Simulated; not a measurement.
Wanted: the native input for a run.

| Property | Result |
| --- | --- |
| Task | single point |
| Functional | HSE06 form with a typed share of exact exchange |
| Potentials or basis | built-in PAW |
| Cutoff | 420 eV (not typed: the program's choice for these potentials) |
| k mesh | 6 × 6 × 6 |
| Occupations | fermi-dirac, width 0.05 eV |
| Spin | collinear spin, ferromagnetic start |
| Starting moments | [4.0, 0.0] μB |
| Screening (1/Å) | 0.6 |
| Share of exact exchange | 0.25 |

Crystal: MnN.

```
Mn N
1.0
     0.00000    2.11547    2.11547
     2.11547    0.00000    2.11547
     2.11547    2.11547    0.00000
Mn N
1 1
Direct
  0.00000 0.00000 0.00000
  0.75000 0.75000 0.75000
```

Measurements of this composition are mostly on another form, of space group No. 139.

These files were run (other wordings do the same):

input.yaml

```yaml
crystal:
  lattice:
    - [0.0, 2.11546901, 2.11546901]
    - [2.11546901, 0.0, 2.11546901]
    - [2.11546901, 2.11546901, 0.0]
  atoms:
    - { symbol: Mn, position: [0.0, 0.0, 0.0], spin: 4.0 }
    - { symbol: "N", position: [0.75, 0.75, 0.75] }
hamiltonian:
  xc: { exchange: pbe, correlation: pbe, exx: { coeff: 0.25, omega: 0.6 } }
  pseudopotentials: { kind: paw }
magnetization:
  spin_polarized: true
kpoints:
  mp_grid: { grid: [6, 6, 6] }
scf:
  occupations: { method: fermi_dirac, width: 0.05 }
output:
  forces: true
  stress: true
  eigenvalues: true
```

Potentials or basis: built-in PAW.

Command:

```bash
$ dft run input.yaml --threads 2 --pin off --max-ram 5632MiB --backend cpu --events-out ev --progress --plain --runs-dir out
```

It gave:

```
Pressure               : 39.5 GPa
Band gap on the k mesh : none (metal or under the smearing width)
Net moment             : 3.02 μB per cell
Absolute moment        : 3.33 μB per cell
Site moments           : Mn +2.66; N -0.13 μB
```

Caveat: the k mesh is coarse (spacing up to 0.43 Å⁻¹), so the values aren't converged, least of all with exact exchange; the magnetic or orbital state may not be the lowest; the pressure on the cell as given is tens of GPa; the pressure holds a Pulay correction of +0.5 GPa for the finite cutoff; a cell with one magnetic atom can't hold antiferromagnetic order, which such compounds often take; the PAW data sets come from PBE, with cores solved anew for the run's functional, which leaves a small shift of forces and pressure; the thresholds are loose for stress.

Run time: 39 s on 2 threads of Intel(R) Xeon(R) Platinum 8259CL CPU @ 2.50GHz (Skylake/Cascade Lake), with other jobs on the host, peak memory 0.74 GiB.
